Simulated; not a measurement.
What is wrong with this input? (MnPt₃)

The input below was meant for crystalline MnPt₃, with PBEsol, plane waves and PAW. Its settings were carried over from an input for a code that works in rydberg.

```yaml
crystal:
  lattice:
    - [3.897, 0.0, 0.0]
    - [0.0, 3.897, 0.0]
    - [0.0, 0.0, 3.897]
  atoms:
    - { symbol: Mn, position: [0.0, 0.0, 0.0], spin: 4.11 }
    - { symbol: Pt, position: [0.0, 0.5, 0.5], spin: 0.16 }
    - { symbol: Pt, position: [0.5, 0.0, 0.5], spin: 0.16 }
    - { symbol: Pt, position: [0.5, 0.5, 0.0], spin: 0.16 }
basis:
  ecutwfc: 30
kpoints:
  mp_grid: { grid: [12, 12, 12] }
hamiltonian:
  xc: pbesol
scf:
  occupations: { method: gaussian, width: 0.1 }
  max_iter: 73
output:
  forces: true
  stress: true
  eigenvalues: true
  populations: true
magnetization:
  spin_polarized: true
```

Command:

```bash
dft run input.yaml --threads 1 --pin off --max-ram 2560MiB --backend cpu --events-out ev --progress --plain --runs-dir out
```

Output, shortened:

```text
Error: inconsistent input (basis.ecutwfc, kpoints): the smallest per-k basis holds n_pw = 20 plane waves (k-point 6, counted from 0 among those solved) but the deck needs at least 37 band(s) per channel, and no run solves more bands than the smallest per-k basis has plane waves; raise basis.ecutwfc until the smallest per-k basis, which caps the automatic band count, holds at least 37 plane waves
```

**Question.** Name the fault and the cure.

**Answer.** The fault is a cutoff meant in rydberg typed as eV. A bare number is read in eV; 1 Ry is 13.606 eV. The cure is a cutoff in eV, here the recommended one.

Mended input, as a difference (which also takes the iteration limit and starting moments of the reference run):

```diff
 crystal:
   atoms:
-    - { symbol: Mn, position: [0.0, 0.0, 0.0], spin: 4.11 }
-    - { symbol: Pt, position: [0.0, 0.5, 0.5], spin: 0.16 }
-    - { symbol: Pt, position: [0.5, 0.0, 0.5], spin: 0.16 }
-    - { symbol: Pt, position: [0.5, 0.5, 0.0], spin: 0.16 }
+    - { symbol: Mn, position: [0.0, 0.0, 0.0], spin: 4.1 }
+    - { symbol: Pt, position: [0.0, 0.5, 0.5], spin: 0.13 }
+    - { symbol: Pt, position: [0.5, 0.0, 0.5], spin: 0.13 }
+    - { symbol: Pt, position: [0.5, 0.5, 0.0], spin: 0.13 }
 basis:
-  ecutwfc: 30
+  ecutwfc: 420
 scf:
-  max_iter: 73
```

With the mended input the run converges and gives a pressure of -4.43 GPa, site moments (μB) Mn +3.73, Pt +0.15 (×3).

The mended run took 30 s on 1 thread of Intel(R) Xeon(R) Platinum 8124M CPU @ 3.00GHz (Skylake/Cascade Lake) (shared host), peak memory 0.64 GiB.